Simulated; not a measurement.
# CeAg2Ge2 (I4/mmm): a series of runs

Aim: see how the results for CeAg2Ge2 move with the level of theory and the settings. Levels: PBE, PBE+D3(BJ). Tasks: single point, relaxation of cell and atoms.

Everything below comes from runs of the program. Logs are shortened: lines on timing, memory, paths and dates and some standing lists are left out, and cuts for length are marked.

### 1 The structure

The structure is tetragonal, space group I4/mmm (No. 139). The conventional cell has a = 4.300 Å, b = 4.300 Å, c = 10.980 Å, α = 90.00°, β = 90.00°, γ = 90.00°. Around Ce (site symmetry 4/mmm) lie 8 Ge at 3.31 Å and 8 Ag at 3.49 Å. Ag (site symmetry -4m2) has 4 Ge at 2.58 Å as nearest neighbours. Around Ge (site symmetry 4mm) lie 4 Ag at 2.58 Å and 1 Ge at 2.64 Å.

### 2 Single point, PBE, collinear spin, ferromagnetic start

Contents of input.yaml:

```yaml
crystal:
  lattice:
    - [-2.15, 2.15, 5.49]
    - [2.15, -2.15, 5.49]
    - [2.15, 2.15, -5.49]
  atoms:
    - { symbol: Ce, position: [0.0, 0.0, 0.0], spin: 1.0 }
    - { symbol: Ag, position: [0.25, 0.75, 0.5] }
    - { symbol: Ag, position: [0.75, 0.25, 0.5] }
    - { symbol: Ge, position: [0.62, 0.62, 0.0] }
    - { symbol: Ge, position: [0.38, 0.38, 0.0] }
hamiltonian:
  xc: pbe
  pseudopotentials: { kind: paw }
magnetization:
  spin_polarized: true
kpoints:
  mp_grid: { grid: [9, 9, 9] }
scf:
  occupations: { method: gaussian, width: 0.013 }
output:
  forces: true
  stress: true
  eigenvalues: true
```

Potentials or basis: built-in PAW.

On the command line:

```bash
$ dft run input.yaml --threads 2 --pin off --max-ram 5632MiB --backend cpu --events-out ev --progress --plain --runs-dir out
```

The program printed:

```text
Warning: RAYON_NUM_THREADS=2 ignored (pool sized by the plan → 2); use --threads N
basis.fft_grid_basis auto: the FFT boxes are laid along the combinations [[1, 0, 1], [0, 1, 1], [0, 0, 1]] of the cell's own vectors, 4.300, 4.300 and 6.276 Å long. The dense box has 30×30×45 points. Along the cell's own vectors, as sized, it would have 45×45×45, 2.25 times as many. Of the 16 symmetry operations that the crystal satisfies within crystal.symmetry.tolerance (time reversal apart; of a slab, those that keep its plane) the dense box along the cell's own vectors carries 16, and the one as laid loses 12 of those. basis.fft_grid_basis: typed keeps the cell's own vectors: state it where this run's energies or levels are differenced outside the engine with another run's, or held beside a run that keeps those vectors.
band count auto-derived: 49 (N_el = 78.0; filled up to band 39; 48 by the electrons, moments and atoms)
Engine: dft, x86_64-unknown-linux-gnu
Pseudopotentials: kind: paw
Pseudopotential: Ce, paw, valence charge 12, recommended cutoff 420 eV (normal), Ce.paw
Pseudopotential: Ag, paw, valence charge 19, recommended cutoff 420 eV (normal), Ag.paw
Pseudopotential: Ge, paw, valence charge 14, recommended cutoff 420 eV (normal), Ge.paw
Functional definition: PBE
  parameter kappa = 0.804
  parameter beta = 0.06672455060314922
  exchange = pbe_x(kappa = kappa, mu = beta*pi^2/3)
  correlation = pbe_c(beta = beta)
Crystal: 5 atoms, lattice volume = 101.510 Å³
Basis set: ecut = 420 eV, 1995 PW (Γ), FFT grids on a1+a3, a2+a3, a3, exchange–correlation on 60×60×90 points (8 copies of the dense FFT grid, shifted against one another)
Bands: 49, of which v1, the nominal top of the filled ones, is band 39 counted from 1 (38 counted from 0)
Symmetry: 16 space group operations
Space group: I4/mmm (ITA 139), of the structure as read, at distance tolerance 4.7e-5 Å
Magnetic group: BNS 139.531 (UNI 1191), of the structure as read, at distance tolerance 4.7e-5 Å
k-points: 75 of 729
Non-local potential: Ce, projectors of the file, l = 0: 3, l = 1: 2, l = 2: 2, l = 3: 3
Non-local potential: Ag, projectors of the file, l = 0: 3, l = 1: 2, l = 2: 2, l = 3: 1
Non-local potential: Ge, projectors of the file, l = 0: 2, l = 1: 2, l = 2: 3, l = 3: 1
PAW form: soft (Blöchl's): semilocal exchange-correlation on the pseudo side does not see the compensation charge
PAW one-centre angular grid: Ce, 590 points (default); XC on 64 Gauss nodes
PAW one-centre angular grid: Ag, 590 points (default); XC on 64 Gauss nodes
PAW one-centre angular grid: Ge, 590 points (default); XC on 64 Gauss nodes
Initial density: superposition of atomic densities (chi_scale 0.1, normalization cell, long waves kept (reshape's long-wave potential 0.00 eV rms))
Starting moments: Σ|m| = 1 μB on 1 of 5 sites
Initial wavefunctions: pseudopotential atomic-orbital guess
Functional: x = pbe(κ = 0.804, μ = 0.2195149727645171), c = pbe(β = 0.06672455060314922)
SCF iter   1: F=—  HF=-30352.705562 eV  |F-HF|=—  |Δ(HF+E_count)|=         —  Δρ=7.55e-2 (↑6.80e-2 ↓7.55e-2)  dr2=2.20e1  dr2_m=2.59e-1  M=0.574 μB ∫|m|=0.580 μB  β_m=0.30  ethr=3.10e-3  ⟨swp⟩=5.5  Hψ=24652  notcnv=0
Mixer restart at iter 1: flushing history
preconditioner: auto → Kerker (q_TF=auto, 2.611 Å⁻¹)  [metal: Δε(μ)=0.007 eV  Ē_g=13.139 eV  σ=0.013 eV  W_gap=0.29  n_scr=32 (ndim 8)  ℏωp=28.5 eV  f_vac=0.001  D(μ)=6.00/eV (n_scr^D=60)]
spin=Collinear: Kerker preconditioning applied to the charge; magnetization (m = ρ↑ − ρ↓) channel mixes plain (no charge-response kernel on spin).
SCF iter   2: F=—  HF=-30349.638871 eV  |F-HF|=—  |Δ(HF+E_count)|=    3.07e0  Δρ=4.34e-2 (↑3.62e-2 ↓4.34e-2)  dr2=5.68e0  dr2_m=1.27e-1  M=0.520 μB ∫|m|=0.537 μB  β_m=0.43  ethr=3.10e-3  ⟨swp⟩=3.1  Hψ=15982  notcnv=0  defer=346
SCF iter   3: F=—  HF=-30348.432901 eV  |F-HF|=—  |Δ(HF+E_count)|=    1.21e0  Δρ=1.85e-2 (↑1.00e-2 ↓1.85e-2)  dr2=7.68e-1  dr2_m=3.99e-2  M=0.618 μB ∫|m|=0.647 μB  β_m=0.54  ethr=3.10e-3  ⟨swp⟩=3.6  Hψ=15136  notcnv=0  defer=393
SCF iter   4: F=—  HF=-30348.314197 eV  |F-HF|=—  |Δ(HF+E_count)|=   1.19e-1  Δρ=1.03e-2 (↑1.03e-2 ↓6.30e-3)  dr2=1.67e-1  dr2_m=4.55e-2  M=0.759 μB ∫|m|=0.795 μB  β_m=0.77  ethr=9.85e-4  ⟨swp⟩=2.7  Hψ=14331  notcnv=0  defer=417
SCF iter   5: F=—  HF=-30348.434627 eV  |F-HF|=—  |Δ(HF+E_count)|=         —  Δρ=5.85e-3 (↑5.85e-3 ↓1.83e-3)  dr2=6.72e-2  dr2_m=7.67e-3  M=0.857 μB ∫|m|=0.914 μB  β_m=1.00  ethr=2.14e-4  ⟨swp⟩=3.9  Hψ=15949  notcnv=0  defer=413
Mixer restart at iter 5: flushing history
SCF iter   6: F=—  HF=-30348.424793 eV  |F-HF|=—  |Δ(HF+E_count)|=   9.83e-3  Δρ=1.81e-3 (↑1.81e-3 ↓1.70e-3)  dr2=1.02e-2  dr2_m=1.70e-4  M=0.848 μB ∫|m|=0.915 μB  β_m=0.77  ethr=6.41e-5  ⟨swp⟩=3.4  Hψ=15323  notcnv=0  defer=379
SCF iter   7: F=—  HF=-30348.422705 eV  |F-HF|=—  |Δ(HF+E_count)|=   2.09e-3  Δρ=1.17e-3 (↑1.17e-3 ↓7.64e-4)  dr2=5.54e-3  dr2_m=2.05e-4  M=0.863 μB ∫|m|=0.925 μB  β_m=0.67  ethr=1.31e-5  ⟨swp⟩=3.1  Hψ=17448  notcnv=0  defer=367
SCF iter   8: F=—  HF=-30348.421520 eV  |F-HF|=—  |Δ(HF+E_count)|=   1.19e-3  Δρ=6.88e-4 (↑6.88e-4 ↓2.84e-4)  dr2=1.96e-3  dr2_m=9.55e-5  M=0.865 μB ∫|m|=0.927 μB  β_m=0.83  ethr=7.10e-6  ⟨swp⟩=2.5  Hψ=13441  notcnv=0  defer=369
SCF iter   9: F=—  HF=-30348.421602 eV  |F-HF|=—  |Δ(HF+E_count)|=   8.21e-5  Δρ=2.81e-4 (↑2.81e-4 ↓1.93e-4)  dr2=1.84e-4  dr2_m=1.44e-5  M=0.872 μB ∫|m|=0.933 μB  β_m=0.70  ethr=2.51e-6  ⟨swp⟩=3.0  Hψ=14380  notcnv=0  defer=374
SCF iter  10: F=—  HF=-30348.421530 eV  |F-HF|=—  |Δ(HF+E_count)|=   7.22e-5  Δρ=1.48e-4 (↑1.48e-4 ↓4.70e-5)  dr2=3.17e-5  dr2_m=4.70e-6  M=0.872 μB ∫|m|=0.933 μB  β_m=0.85  ethr=2.36e-7  ⟨swp⟩=2.3  Hψ=14108  notcnv=0  defer=369
SCF iter  11: F=—  HF=-30348.423408 eV  |F-HF|=—  |Δ(HF+E_count)|=   1.88e-3  Δρ=4.66e-5 (↑4.66e-5 ↓3.63e-5)  dr2=7.53e-6  dr2_m=2.84e-7  M=0.871 μB ∫|m|=0.932 μB  β_m=0.87  ethr=4.07e-8  ⟨swp⟩=2.0  Hψ=13411  notcnv=0  defer=369
SCF iter  12: F=—  HF=-30348.423410 eV  |F-HF|=—  |Δ(HF+E_count)|=   1.79e-6  Δρ=1.42e-5 (↑1.42e-5 ↓9.76e-6)  dr2=5.37e-7  dr2_m=5.58e-8  M=0.870 μB ∫|m|=0.931 μB  β_m=0.94  ethr=9.65e-9  ⟨swp⟩=2.0  Hψ=12296  notcnv=0  defer=369
SCF iter  13: F=—  HF=-30348.423410 eV  |F-HF|=—  |Δ(HF+E_count)|=   6.42e-8  Δρ=9.63e-6 (↑9.63e-6 ↓3.79e-6)  dr2=1.17e-7  dr2_m=1.90e-8  M=0.871 μB ∫|m|=0.931 μB  β_m=0.97  ethr=6.89e-10  ⟨swp⟩=2.0  Hψ=12499  notcnv=0  defer=369
SCF iter  14: F=—  HF=-30348.423410 eV  |F-HF|=—  |Δ(HF+E_count)|=   9.88e-8  Δρ=1.62e-6 (↑1.62e-6 ↓8.92e-7)  dr2=3.55e-9  dr2_m=8.14e-10  M=0.871 μB ∫|m|=0.931 μB  β_m=0.98  ethr=1.50e-10  ⟨swp⟩=2.0  Hψ=12404  notcnv=0  defer=369
SCF iter  15: F=-30348.423410 eV  HF=-30348.423410 eV  |F-HF|=7.26e-9  |Δ(HF+E_count)|=   3.19e-9  Δρ=2.28e-6 (↑2.28e-6 ↓4.35e-7)  dr2=8.18e-9  dr2_m=9.56e-10  M=0.871 μB ∫|m|=0.931 μB  ethr=4.56e-12  ⟨swp⟩=8.5  Hψ=28666  notcnv=0
SCF 1 converged in 15 iterations: F = -30348.423410 eV  dr2 = 8.18e-9
SCF converged after 15 iterations
Magnetization: 0.8706 μB (39.4353 up, 38.5647 down)
Absolute magnetization: 0.9266 μB (∫|ρ↑−ρ↓|, with the PAW one-centre terms)
Spin contamination: 0.0423 ħ² per cell (⟨S²⟩ above its minimum at these occupations)
Per-site moments (μB) at R_I (Å): [(0.8482928007847692, 1.366930009674965), (-0.0016438945625828125, 1.0645354149258022), (-0.001643894562582669, 1.0645354149258022), (-0.0035546098645831982, 1.0645354149258022), (-0.0035546098645830955, 1.0645354149258022)]
Free energy (F): -30348.423410 eV
Harris-Foulkes:  -30348.423410 eV  (|F-HF|=7.26e-9)
Internal energy: -30348.422876 eV  (E = F + TS)
E sigma→0 (E₀):  -30348.423143 eV
Entropy (-TS):   -0.000534 eV (-0.107 meV/atom)
Fermi energy:    14.412687 eV
--- Per-component energies (eV) ---
  E_band       = -750.823918
  E_kinetic    = 1645.197051
  E_local      = -10823.244759  (includes V_loc(G=0)·N_el)
  E_nonlocal   = 956.640379
  E_hartree    = 4864.492981
  E_xc         = -744.979181
  E_vxc        = -848.244189  (∫ρ·V_xc dr)
  E_paw        = -17321.452490  (= ΣΔE_a)
  E_vpaw       = -1410.157603  (= ΣTr[D̂ρ^β])
  E_aug_tail   = 0.001313  (compensation charges beyond the density's cutoff)
  E_ewald      = -8925.078171
  E_smearing   = -0.000534  (= −TS)
  E_closure    = 0.000000  (closes the sum)
  Σ components = -30348.423410   (vs F -30348.423410, Δ=0.00e0)
--- Forces (eV/Å), atoms counted from 1 ---
  atom   1  Ce    -0.00000000     0.00000000     0.00000000
  atom   2  Ag     0.00000000     0.00000000     0.00000000
  atom   3  Ag     0.00000000     0.00000000     0.00000000
  atom   4  Ge    -0.00000000    -0.00000000    -1.47451567
  atom   5  Ge     0.00000000     0.00000000     1.47451567
  max |Σ_I F_I| component: 2.22e-16 eV/Å
--- Stress (GPa, compression-positive) ---
        3.744394       0.000000       0.000000
        0.000000       3.744394       0.000000
       -0.000000       0.000000       1.213778
  P = ⅓ Tr σ = 2.9009 GPa (29.009 kbar)
--- Band table (eV; the first three rows and the last of 150) ---
  k-point 0 ↑: bands = ["-78.4158", "-78.4104", "-41.9081", "-41.9081", "-41.8785", "-41.8703", "-41.8649", "-41.8649", "-20.5077", "-10.1563", "-10.1047", "-10.1047", "-10.0557", "-10.0557", "-10.0331", "-10.0290", "-10.0272", "-10.0271", "-10.0183", "-3.3684", "-3.1999", "-3.1999", "3.5576", "5.7782", "7.7745", "8.1864", "8.3730", "8.3730", "9.3816", "9.3816", "9.5686", "9.6887", "9.8456", "10.4828", "10.6122", "12.7756", "12.7756", "13.8240", "14.2977", "14.2977", "14.3322", "14.5564", "14.6860", "14.7658", "14.7658", "15.9899", "15.9899", "16.8608", "17.2290"]
  k-point 1 ↑: bands = ["-78.4155", "-78.4108", "-41.9086", "-41.9026", "-41.8780", "-41.8708", "-41.8705", "-41.8645", "-20.5054", "-10.1562", "-10.1048", "-10.1048", "-10.0560", "-10.0557", "-10.0328", "-10.0285", "-10.0275", "-10.0267", "-10.0186", "-3.3623", "-3.2327", "-3.2203", "3.7421", "5.8039", "7.9173", "8.1968", "8.3865", "8.4742", "9.0516", "9.3858", "9.5191", "9.7567", "9.9863", "10.1617", "10.6002", "12.4946", "12.8998", "13.5247", "13.8687", "14.3554", "14.4637", "14.5667", "14.7420", "14.7754", "14.7886", "15.1519", "16.3764", "17.1116", "17.3509"]
  k-point 2 ↑: bands = ["-78.4147", "-78.4115", "-41.9099", "-41.8887", "-41.8846", "-41.8768", "-41.8720", "-41.8633", "-20.4996", "-10.1559", "-10.1057", "-10.1053", "-10.0569", "-10.0556", "-10.0321", "-10.0277", "-10.0273", "-10.0259", "-10.0194", "-3.3468", "-3.3010", "-3.2714", "4.1629", "5.8693", "7.9503", "8.3523", "8.6992", "8.7489", "8.7812", "9.2378", "9.3591", "9.5499", "9.5968", "10.2057", "10.4417", "12.1410", "12.9293", "13.1507", "13.2447", "14.3839", "14.5536", "14.5714", "14.6714", "14.8064", "14.8547", "14.9382", "16.8165", "17.1058", "17.2864"]
  k-point 74 ↓: bands = ["-78.4151", "-78.4101", "-41.9068", "-41.9068", "-41.8770", "-41.8693", "-41.8663", "-41.8662", "-20.1106", "-10.1578", "-10.1069", "-10.1068", "-10.0560", "-10.0558", "-10.0364", "-10.0279", "-10.0271", "-10.0258", "-10.0216", "-3.0988", "-2.9274", "-2.8913", "4.4234", "4.8665", "7.9426", "8.2118", "8.3168", "8.3493", "8.7504", "9.2942", "9.3107", "9.4358", "9.7970", "10.3382", "12.2585", "12.9983", "13.7260", "14.4135", "14.6324", "14.8862", "15.0479", "15.0540", "15.3291", "15.3453", "15.4753", "15.6495", "16.2355", "16.3552", "16.8310"]
```

Run time: 23 s. Hardware: 2 threads of Intel Xeon 6975P-C (Granite Rapids), shared host; peak memory 0.83 GiB.

What came out:

* Free energy: -30348.4234 eV
* Pressure: 2.9 GPa
* Band gap on the k mesh: none (metal or under the smearing width)
* Net moment: 0.87 μB per cell
* Absolute moment: 0.93 μB per cell
* Site moments: Ce +0.85; Ag -0.00; Ge -0.00 μB

Levels at points of the mesh, in eV from the Fermi level:
Spin up:
```csv
k point,band 35,band 36,band 37,band 38,band 39,band 40,band 41,band 42,band 43,band 44
"(0.00, 0.00, 0.00)",-3.80,-1.64,-1.64,-0.59,-0.11,-0.11,-0.08,0.14,0.27,0.35
```
Spin down:
| k point | band 36 | band 37 | band 38 | band 39 | band 40 | band 41 | band 42 | band 43 |
| --- | --- | --- | --- | --- | --- | --- | --- | --- |
| (0.00, 0.00, 0.00) | -1.59 | -1.59 | -0.57 | 0.12 | 0.12 | 0.54 | 0.70 | 0.73 |

Caveat: the magnetic or orbital state may not be the lowest; spin-orbit coupling is left out, which moves the levels of the heavy elements; without U or exact exchange the f levels are misplaced, which can close gaps and shift moments and volumes.

(Part 1 of 2 ends here.)
